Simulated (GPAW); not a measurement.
Crystal: SnSe2.

```
Sn Se
1.0
     3.81100    0.00000    0.00000
    -1.90550    3.30042    0.00000
     0.00000    0.00000    6.13600
Sn Se
1 2
Direct
  0.00000 0.00000 0.00000
  0.66667 0.33333 0.75100
  0.33333 0.66667 0.24900
```

```yaml
Program: GPAW 26.7.0
Task: relaxation of cell and atoms
Functional: BLYP
Dispersion: D4
Potentials_or_basis: PAW data sets generated in the run's folder for this functional
Cutoff: 600 eV
Basis: pw
k_mesh: 6 × 6 × 3
Occupations: fermi-dirac, width 0.05 eV
Spin: no spin polarisation
```

At the start: pressure 4.7 GPa; volume 25.73 Å³/atom.

Task: How do energy, volume and symmetry change on relaxing?

Result: Over 14 steps the energy falls by 39.1 meV/atom and the volume is 25.98 Å³/atom (+1.0 %); space group P-3m1 (No. 164, to 0.05 Å).

The path:
| step | energy change (eV) | largest force (eV/Å) | pressure (GPa) | volume (Å³) |
| --- | --- | --- | --- | --- |
| 1 | 0.0000 | 1.0161 | 4.65 | 77.18 |
| 2 | -0.0461 | 0.7462 | 3.27 | 78.01 |
| 3 | -0.1010 | 0.1047 | 0.08 | 80.19 |
| 4 | -0.1021 | 0.0458 | -0.21 | 80.38 |
| 5 | -0.1032 | 0.0061 | -0.42 | 80.47 |
| 6 | -0.1060 | 0.0529 | -0.74 | 80.46 |
| 7 | -0.1102 | 0.0896 | -0.97 | 80.14 |
| 8 | -0.1143 | 0.0697 | -0.86 | 79.40 |
| 9 | -0.1161 | 0.0095 | -0.49 | 78.73 |
| 10 | -0.1167 | 0.0339 | -0.22 | 78.44 |
| 11 | -0.1169 | 0.0462 | -0.10 | 78.34 |
| 12 | -0.1172 | 0.0466 | -0.01 | 78.22 |
| 13 | -0.1174 | 0.0304 | 0.05 | 78.06 |
| 14 | -0.1174 | 0.0089 | 0.04 | 77.95 |

Final structure:
```
Sn Se
1.0
     3.89111    0.00000    0.00000
    -1.94555    3.36980    0.00000
     0.00000    0.00000    5.94517
Sn Se
1 2
Direct
  0.00000 0.00000 0.00000
  0.66667 0.33333 0.73238
  0.33333 0.66667 0.26762
```

Caveat: the real-space grid changes only in steps as the cell moves.

The BLYP+D4 cell relaxation behind this (3 atoms in its input) took 6.3 min (wall time) on one thread of Arm Neoverse V1. The host was shared, so the time is rough.
